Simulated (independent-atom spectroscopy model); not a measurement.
## LaH₂: calculated X-ray and electron spectroscopy data

Density 5.168 g/cm³ (from a cell in the Crystallography Open Database); formula mass 141 g/mol; mass fractions La 98.6 %, H 1.4 %.

**X-ray fluorescence.** Calculated with the Sherman equation for a thick sample under monochromatic light: primary fluorescence only, ideal detector. Only a fixed set of main lines is modelled (Kα, Kβ; from Sc Lℓ, Lη, Lα, Lβ1-4,6,15, Lγ1-3; from Gd Mα and Mβ, which are rough), and Siegbahn partners within 80 eV are merged at their weighted mean. Lines under 1 keV or 0.3 % are left out.

Conditions: 20.216 keV photons, incidence 60°, take-off 40° from the surface.

```tsv
energy (keV)	assignment	relative intensity	depth (μm)
4.121	La Lℓ	2.9	2.9
4.529	La Lη	1.5	3.6
4.649	La Lα1,2	100.0	3.8
5.042	La Lβ1	71.6	4.6
5.062	La Lβ4	17.5	4.6
5.143	La Lβ3	27.8	4.8
5.212	La Lβ6	1.2	5.0
5.384	La Lβ2,15	23.0	5.3
5.792	La Lγ1	6.2	2.4
6.069	La Lγ2,3	4.4	2.0
```

The depth is the 1/e sampling depth of each line in this geometry.

**Photoelectron survey.** Simulated survey. Each area is atoms × Dirac-Hartree-Slater cross section × dipole angular factor (unpolarised light) × TPP-2M mean free path, with flat transmission and tabulated elemental binding energies, so there are no chemical shifts. The TPP-2M gap parameter is set to 0, which shortens the paths if the solid is an insulator. Listed are full shells bound by more than 14 eV, with kinetic energy above 150 eV and area above 1 % of the strongest (a doublet is listed only if both partners pass the cuts on binding and kinetic energy, and then whole if its stronger partner passes 1 %); Auger lines and the 2s levels of N, O and F are left out, and shallow levels are bands in real solids.

Conditions: photon energy 1486.7 eV, 54.7° between source and analyser.

```tsv
binding energy (eV)	assignment	relative intensity
16.8	La 5p3/2	3.1
19.3	La 5p1/2	1.6
34.3	La 5s	1.6
102.5	La 4d5/2	24.6
105.3	La 4d3/2	17.1
196.0	La 4p3/2	17.6
205.8	La 4p1/2	8.5
274.7	La 4s	6.9
836.0	La 3d5/2	100.0
853.0	La 3d3/2	67.9
1128.0	La 3p3/2	29.7
1209.0	La 3p1/2	11.4
```

**Electron-excited X-ray lines.** Line intensities are computed for a thin foil, without absorption or detector efficiency. Only a fixed set of main lines is modelled (Kα, Kβ; from Sc Lℓ, Lη, Lα, Lβ1-4,6,15, Lγ1-3; from Gd Mα and Mβ, which are rough), and Siegbahn partners within 80 eV are merged at their weighted mean. Lines under 0.5 % are left out.

Conditions: 120 keV beam, spectrum up to 40 keV.

```csv
energy (keV),assignment,relative intensity
4.121,La Lℓ,3.9
4.529,La Lη,1.2
4.649,"La Lα1,2",100.0
5.042,La Lβ1,44.1
5.062,La Lβ4,6.7
5.143,La Lβ3,10.3
5.212,La Lβ6,0.89
5.384,"La Lβ2,15",16.3
5.792,La Lγ1,7.4
6.069,"La Lγ2,3",4.0
33.034,La Kα2,4.9
33.442,La Kα1,9.1
37.720,La Kβ3,0.91
37.801,La Kβ1,1.8
38.728,La Kβ2,0.58
```
